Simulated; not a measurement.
NbRu (C2/m); total moment held at 0.4 μB.

```
Nb Ru
1.0
     2.32893   -1.63712    0.00000
     2.32893    1.63712    0.00000
    -0.01449    0.00000    4.23709
Nb Ru
1 1
Direct
  0.00000 0.00000 0.00000
  0.50000 0.50000 0.50000
```

The source of the geometry is a structure from the Materials Project; atoms and cell stay fixed.

Settings: PBEsol, 12×12×8 k mesh, Fermi–Dirac smearing of 0.08 eV. LAPW is all-electron LAPW. Site moments are integrated in spheres about the atoms. Start moments (μB): Nb1 0.2, Ru2 0.2.

The self-consistent cycle went as follows.

```csv
iteration,Harris–Foulkes energy less the last (meV),density residual (eV),M (μB),∫|m| (μB)
1,-1172.769,6.9e-01,0.4000,0.4001
2,-404.460,1.5e+00,0.4000,0.4001
3,-122.801,1.9e-01,0.4000,0.4001
4,-4.991,8.8e-02,0.4000,0.4001
5,0.161,5.5e-03,0.4000,0.4011
6,-0.553,3.4e-03,0.4000,0.4021
7,-0.030,2.4e-04,0.4000,0.4023
8,-0.003,1.6e-05,0.4000,0.4024
9,0.000,6.9e-07,0.4000,0.4025
10,0.000,6.1e-08,0.4000,0.4025
11,0.000,2.3e-08,0.4000,0.4025
12,0.000,7.5e-09,0.4000,0.4025
```

Site moments (μB): Nb1 0.07, Ru2 0.31. Cell moment 0.40 μB.

The runs typed with the search for lower states off end where their start leads. These are results for the start and cell typed. The real compound can order otherwise, in a larger cell, or not at all, since semilocal functionals at zero temperature often overstate magnetism.

Timing: the run behind this (2 atoms in its input) took 3.6 min of wall time on one thread of Arm Neoverse V1, with a peak memory of 1.6 GiB. The command was `dft run input.yaml --threads 1 --pin off --max-ram 3072MiB --backend cpu --events-out ev --progress --plain --runs-dir out`. The host was shared with other jobs. The program was a development build.
